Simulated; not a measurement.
## LaMg: one input, then a changed one

The cell is COD entry 9008820, as deposited and not checked against the literature; nothing was relaxed. The listed cell was then made from it by scaling, straining or moving an atom.

First run: DFT, PBE, all-electron PAW with datasets made for the crystal, scalar-relativistic.

Command: `dft run input.yaml --threads 1 --pin off --max-ram 2048MiB --backend cpu --events-out ev --progress --plain --runs-dir out` The run took 10 s on 1 thread of AMD EPYC 9R45 96-Core Processor (Zen 5), on a shared host, peak memory 0.76 GiB.

```yaml
crystal:
  lattice:
    - [3.965, 0.0, 0.0]
    - [0.0, 3.965, 0.0]
    - [0.0, 0.0, 3.965]
  atoms:
    - { symbol: La, position: [0.5, 0.5, 0.5] }
    - { symbol: Mg, position: [0.0043684741, 0.0043684741, 0.0043684741] }
kpoints:
  mp_grid: { grid: [10, 10, 10] }
scf:
  occupations: { method: fermi_dirac, width: 0.08 }
hamiltonian:
  xc: pbe
  pseudopotentials: { kind: all_electron, datasets: crystal }
output:
  forces: true
  stress: true
  eigenvalues: true
  efg: { contact_densities: true }
```

Result: converged; pressure 0.08 GPa; largest force 0.086 eV/Å; 9 SCF iterations.

Spin–orbit coupling is left out, though it moves levels of the heavy atoms by tenths of an eV or more.

The input is then changed:

```diff
@@ -8,10 +8,12 @@
     - { symbol: Mg, position: [0.0043684741, 0.0043684741, 0.0043684741] }
 kpoints:
-  mp_grid: { grid: [10, 10, 10] }
+  mp_grid: { grid: [12, 12, 12] }
 scf:
   occupations: { method: fermi_dirac, width: 0.08 }
+  convergence: { dr2_threshold: 1.0e-06 }
 hamiltonian:
   xc: pbe
   pseudopotentials: { kind: all_electron, datasets: crystal }
+  hubbard: { sites: [{ species: La, l: f, u_eff: 1.0 }], double_counting: fll }
 output:
   forces: true
```

**Question.** Predict the outcome of the changed run.

**Answer.** It was refused before any iteration. The program says:
```
Error: 2 input errors — fix all and re-run
  2. hamiltonian.pseudopotentials.datasets: crystal with hamiltonian.hubbard without hamiltonian.hubbard.projectors: augmentation-sphere — beside datasets made for the crystal a Hubbard term projects on shells inside the augmentation spheres: set hamiltonian.hubbard.projectors: augmentation-sphere, with a U that was fitted under it, at the same cutoff radius
```
